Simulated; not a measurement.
Input and command of a calculation (plane waves; scalar-relativistic PAW potentials unless the input names others):

```yaml
crystal:
  lattice:
    - [4.1878143032, 0.0, 0.0]
    - [-2.0939071516, 3.6267535729, 0.0]
    - [0.0, 0.0, 5.4988433129]
  atoms:
    - { symbol: Al, position: [0.3333333333, 0.6666666667, 4.68389e-05] }
    - { symbol: Al, position: [0.6666666667, 0.3333333333, 0.5000468389] }
    - { symbol: P, position: [0.3333333333, 0.6666666667, 0.3749531611] }
    - { symbol: P, position: [0.6666666667, 0.3333333333, 0.8749531611] }
basis:
  ecutwfc: 420
kpoints:
  mp_grid: { grid: [12, 12, 6] }
hamiltonian:
  xc: pbe
scf:
  occupations: { method: gaussian, width: 0.05 }
  mixing: { preconditioner: resta }
output:
  forces: true
  eigenvalues: true
  stress: true
```

```bash
dft run input.yaml --threads 1 --pin off --max-ram 2560MiB --backend cpu --events-out ev --progress --plain --runs-dir out
```

Abridged log:
```
Basis set: ecut = 420 eV, 1621 PW (Γ), exchange–correlation on 60×60×80 points (8 copies of the dense FFT grid, shifted against one another)
Bands: 12, of which v1, the nominal top of the filled ones, is band 8 counted from 1 (7 counted from 0)
Symmetry: 12 space group operations
k-points: 76 of 864 (time reversal used)
SCF iter   1: F=—  HF=-2587.060520 eV  |F-HF|=—  |Δ(HF+E_count)|=         —  Δρ=1.66e-3  dr2=2.68e-3  ethr=1.77e-3  ⟨swp⟩=7.7  Hψ=7447  notcnv=0
SCF iter   2: F=—  HF=-2587.060013 eV  |F-HF|=—  |Δ(HF+E_count)|=   5.07e-4  Δρ=9.12e-4  dr2=7.45e-4  ethr=1.68e-5  ⟨swp⟩=2.3  Hψ=2114  notcnv=0
SCF iter   3: F=—  HF=-2587.060057 eV  |F-HF|=—  |Δ(HF+E_count)|=   4.40e-5  Δρ=1.44e-4  dr2=2.13e-5  ethr=4.65e-6  ⟨swp⟩=2.5  Hψ=1491  notcnv=0
SCF iter   4: F=—  HF=-2587.059943 eV  |F-HF|=—  |Δ(HF+E_count)|=   1.14e-4  Δρ=4.53e-5  dr2=2.11e-6  ethr=1.33e-7  ⟨swp⟩=2.2  Hψ=1407  notcnv=0
SCF iter   5: F=-2587.059944 eV  HF=-2587.059944 eV  |F-HF|=1.35e-7  |Δ(HF+E_count)|=   1.60e-6  Δρ=1.00e-5  dr2=8.07e-8  ethr=1.32e-8  ⟨swp⟩=2.3  Hψ=1501  notcnv=0
SCF iter   6: F=-2587.059944 eV  HF=-2587.059944 eV  |F-HF|=7.13e-9  |Δ(HF+E_count)|=   1.57e-7  Δρ=1.79e-6  dr2=4.78e-9  ethr=5.05e-10  ⟨swp⟩=4.2  Hψ=5227  notcnv=0
SCF 1 converged in 6 iterations: F = -2587.059944 eV  dr2 = 4.78e-9
SCF converged after 6 iterations
Free energy (F): -2587.059944 eV
Harris-Foulkes:  -2587.059944 eV  (|F-HF|=7.13e-9)
Internal energy: -2587.059944 eV  (E = F + TS)
E sigma→0 (E₀):  -2587.059944 eV
Fermi energy:    5.117731 eV
--- Forces (eV/Å), atoms counted from 1 ---
  atom   1  Al     0.00000000     0.00000000    -4.08317150
  atom   2  Al     0.00000000     0.00000000    -4.08317150
  atom   3  P      0.00000000     0.00000000     4.08317780
  atom   4  P      0.00000000     0.00000000     4.08317780
--- Stress (GPa, compression-positive) ---
      -10.062134       0.000000       0.000000
        0.000000     -10.062134       0.000000
        0.000000       0.000000      40.616752
  P = ⅓ Tr σ = 6.8308 GPa (68.308 kbar)
```

Apart from outputs and empty bands, the input differs from a reference run on usual settings in scf.mixing.preconditioner: not typed → "resta". The reference, at the same geometry (not necessarily relaxed), gave pressure 6.83 GPa, largest force 4.083 eV/Å, gap on the mesh 0.52 eV. This run converged in 6 SCF iterations (reference: 6) with an energy at zero smearing within 0.01 meV/atom of the reference's, pressure 6.83 GPa, largest force 4.083 eV/Å, gap on the mesh 0.52 eV.

The run took 7.5 s on 1 thread of Intel(R) Xeon(R) Platinum 8488C (Sapphire Rapids) (shared host), peak memory 0.44 GiB.